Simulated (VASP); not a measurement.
# AlAs: convergence, self-consistent run

AlAs, F-43m (no. 216), 2 atoms in the cell. PBEsol; PAW potentials As, Al (PBE set). VASP 6.6.1.

Wanted: levels at the zone centre within 0.01 eV.

What the run is for: levels; Accuracy asked: standard.

POSCAR:
```
AlAs
1.0
    0.0000000000      2.8304000000      2.8304000000
    2.8304000000      0.0000000000      2.8304000000
    2.8304000000      2.8304000000      0.0000000000
As Al
1 1
Direct
    0.7500000000      0.7500000000      0.7500000000
    0.0000000000      0.0000000000      0.0000000000
```

The series start from Plane-wave cutoff (eV): 310; k-point mesh: 7 × 7 × 7; Precision mode (PREC): Accurate; Electronic threshold (eV): 1e-6; Bands in all (NBANDS): 14; Aspherical gradient terms in the spheres (LASPH): yes; Electronic algorithm: ALGO=Normal; Use of symmetry (ISYM): defaults; Placing of the Fermi level (EFERMI): EFERMI=MIDGAP. Each series keeps the choices made before it, and each single choice may use up half of a tolerance.

## Plane-wave cutoff (eV)

| Plane-wave cutoff (eV) | Levels at the zone centre, largest deviation (eV) | SCF iterations | Time (s) |
|---|---|---|---|
| 190 | 0.015 | 12 | 3.9 |
| 240 | 0.004 | 12 | 4.6 |
| 280 | 0.001 | 12 | 5.2 |
| 310 | 0.001 | 12 | 5.2 |
| 360 | 0.000 | 12 | 9.3 |
| 420 | 0.000 | 12 | 9.3 |
| 500 | 0.000 | 12 | 12 |
| 620 (reference) | 0.000 | 12 | 18 |

Chosen: 240, the loosest value from which every tighter one stays within half of the tolerance.

## k-point mesh

| k-point mesh | Levels at the zone centre, largest deviation (eV) | SCF iterations | Time (s) |
|---|---|---|---|
| 2 × 2 × 2 | 0.067 | 13 | 2.6 |
| 3 × 3 × 3 | 0.029 | 12 | 2.6 |
| 4 × 4 × 4 | 0.011 | 12 | 3.1 |
| 5 × 5 × 5 | 0.005 | 12 | 3.4 |
| 6 × 6 × 6 | 0.002 | 12 | 4.4 |
| 7 × 7 × 7 | 0.001 | 12 | 4.6 |
| 9 × 9 × 9 | 0.000 | 12 | 6.8 |
| 11 × 11 × 11 | 0.000 | 12 | 8.9 |
| 13 × 13 × 13 (reference) | 0.000 | 12 | 13 |

Chosen: 5 × 5 × 5.

## Precision mode (PREC)

| Precision mode (PREC) | Levels at the zone centre, largest deviation (eV) | SCF iterations | Time (s) |
|---|---|---|---|
| Low | 0.000 | 12 | 2.3 |
| SingleN | 0.002 | 12 | 2.2 |
| Normal | 0.000 | 12 | 2.5 |
| Accurate (reference) | 0.000 | 12 | 3.4 |

Chosen: Low.

## Electronic threshold (eV)

| Electronic threshold (eV) | Levels at the zone centre, largest deviation (eV) | SCF iterations | Time (s) |
|---|---|---|---|
| 0.001 | 0.002 | 9 | 2.0 |
| 0.0001 | 0.002 | 9 | 1.8 |
| 1e-5 | 0.000 | 12 | 2.3 |
| 1e-6 | 0.000 | 12 | 2.3 |
| 1e-7 | 0.000 | 13 | 2.4 |
| 1e-8 (reference) | 0.000 | 14 | 2.7 |

Chosen: 0.001.

## Bands in all (NBANDS)

| Bands in all (NBANDS) | Levels at the zone centre, largest deviation (eV) | SCF iterations | Time (s) |
|---|---|---|---|
| 5 | 0.000 | 9 | 1.7 |
| 6 | 0.000 | 9 | 1.6 |
| 8 | 0.000 | 9 | 1.8 |
| 10 | 0.000 | 9 | 2.0 |
| 14 | 0.000 | 9 | 2.0 |
| 24 (reference) | 0.000 | 9 | 2.4 |

Chosen: 5.

## Aspherical gradient terms in the spheres (LASPH)

| Aspherical gradient terms in the spheres (LASPH) | Levels at the zone centre, largest deviation (eV) | SCF iterations | Time (s) |
|---|---|---|---|
| yes | 0.000 | 9 | 1.7 |
| no | 0.001 | 9 | 0.9 |

Chosen: yes; no would be accurate enough too and is faster here.

## Electronic algorithm

| Electronic algorithm | Levels at the zone centre, largest deviation (eV) | SCF iterations | Time (s) |
|---|---|---|---|
| ALGO=Normal | 0.000 | 9 | 1.7 |
| ALGO=Fast | 0.010 | 10 | 1.7 |
| ALGO=VeryFast | 0.004 | 16 | 1.7 |
| ALGO=All ISEARCH=1 | 0.002 | 10 | 2.3 |
| ALGO=All ISEARCH=0 | 0.002 | 10 | 2.3 |
| ALGO=Damped TIME=0.4 | 0.000 | 13 | 2.2 |
| ALGO=Damped TIME=0.1 | 0.000 | 19 | 2.9 |

Chosen: ALGO=Normal; no other choice that stays within half of the tolerance saves 30 % of the time.

## Use of symmetry (ISYM)

| Use of symmetry (ISYM) | Levels at the zone centre, largest deviation (eV) | SCF iterations | Time (s) |
|---|---|---|---|
| defaults | 0.000 | 9 | 1.7 |
| ISYM=1 | 0.000 | 9 | 1.6 |
| ISYM=0 | 0.000 | 9 | 2.3 |
| ISYM=-1 | 0.000 | 9 | 3.2 |

Chosen: defaults.

## Placing of the Fermi level (EFERMI)

| Placing of the Fermi level (EFERMI) | Levels at the zone centre, largest deviation (eV) | SCF iterations | Time (s) |
|---|---|---|---|
| EFERMI=MIDGAP | 0.000 | 9 | 1.7 |
| EFERMI=LEGACY | 0.000 | 9 | 1.6 |

Chosen: EFERMI=MIDGAP.

## All choices together

| Input | Levels at the zone centre, largest deviation (eV) | Time (s) |
|---|---|---|
| the program's defaults (naive) | 0.018 | 0.9 |
| chosen settings | 0.008 | 1.6 |
| reference settings throughout | 0.000 | 108 |

The tolerance is met.

Values of the reference run: Levels at the zone centre: 0.000, 0.000, 1.980 eV from the valence top at Gamma.

1 cheaper combination failed this check first and made the worst setting one step tighter.

## The input

INCAR:
```
GGA      = PS             # functional
ISMEAR   = 0              # smearing method
SIGMA    = 0.03           # smearing width, eV
LWAVE    = False          # write WAVECAR
LCHARG   = False          # write CHGCAR
ISIF     = 2              # what is computed and relaxed
PREC     = Low            # precision mode
LASPH    = True           # aspherical terms in the spheres
LREAL    = False          # projectors in reciprocal space
ALGO     = Normal         # electronic algorithm
EDIFF    = 0.001          # SCF threshold, eV
NELM     = 120            # most SCF steps
GGA_COMPAT= False        
ENCUT    = 240            # plane-wave cutoff, eV
EFERMI   = MIDGAP       
NBANDS   = 5              # bands
```

KPOINTS:
```
Automatic mesh
0
Gamma
  6 6 6
  0 0 0
```

Commands:
```
cat potpaw_PBE.64/As/POTCAR potpaw_PBE.64/Al/POTCAR > POTCAR
mpirun -np 1 vasp_std > vasp.out
```

The chosen input took VASP 6.6.1 1.6 s on 1 core (Intel Xeon Platinum 8259CL @ 2.50GHz (Skylake/Cascade Lake)), a shared host.

## An input that fails: too few electronic steps

The electronic loop stops at its limit of 6 steps.

Changed tags against the starting input:
```
- NELM = 120
+ NELM = 6
```
